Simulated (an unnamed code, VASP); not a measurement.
## BaO2 in VASP and in the unnamed code

```
CELL_PARAMETERS angstrom
-1.90080 1.90080 3.38930
1.90080 -1.90080 3.38930
1.90080 1.90080 -3.38930
ATOMIC_POSITIONS crystal
Ba 0.00000 0.00000 0.00000
O 0.60930 0.60930 0.00000
O 0.39070 0.39070 0.00000
```

Alike in both runs: task single point; functional LDA; k mesh 10 × 10 × 10; occupations gaussian, width 0.02 eV; no spin polarisation.

|  | VASP | unnamed code |
| --- | --- | --- |
| version | VASP 6.6.1 | unnamed code |
| potentials or method | VASP PAW LDA potentials, release 64 (Ba_sv, O) | unnamed-code PAW |
| plane-wave cutoff (eV) | 520 | 420 |
| valence electrons in the cell | 22 | 22 |

The unnamed code gave:

```
gap on the k mesh at the Fermi level (eV)       : 2.05
least direct gap on the mesh (eV)               : 2.05
pressure (GPa)                                  : -5.2
largest component of the traceless stress (GPa) : 1.60
rms of the force components (eV/Å)              : 0.271
```

Question: Which values does VASP return?

Answer: gap on the k mesh at the Fermi level (eV): 1.93; least direct gap on the mesh (eV): 1.93; pressure (GPa): -2.7; largest component of the traceless stress (GPa): 0.71; rms of the force components (eV/Å): 0.130.

Atom by atom the forces differ by 0.142 eV/Å (rms over components). One of these differences is far larger than is usual between the two programs; its cause wasn't traced.

Caveats: spin-orbit coupling is left out, which moves the levels of the heavy elements; the pressure holds a Pulay correction of +0.7 GPa for the finite cutoff (unnamed code); the PAW data sets come from PBE, with cores solved anew for the run's functional, which leaves a small shift of forces and pressure (unnamed code). A hybrid or GW would open this gap; LDA tends to underestimate it. A k mesh can miss the band edges.

Run times:

|  | VASP | unnamed code |
| --- | --- | --- |
| wall time | not given | 2.4 s |
| run on | 1 core | 2 threads |
| processor | Intel Xeon Platinum 8488C (Sapphire Rapids) | Arm Neoverse V2 |
| launch command | `python run.py` | `dft run input.yaml --threads 2 --pin off --max-ram 5632MiB --backend cpu --events-out ev --progress --plain --runs-dir out` |

Each time is that of a single run on a host shared with other jobs, which can slow it. A run may also have computed things that aren't shown. The unnamed code was a development build. These times show the scale of the cost.
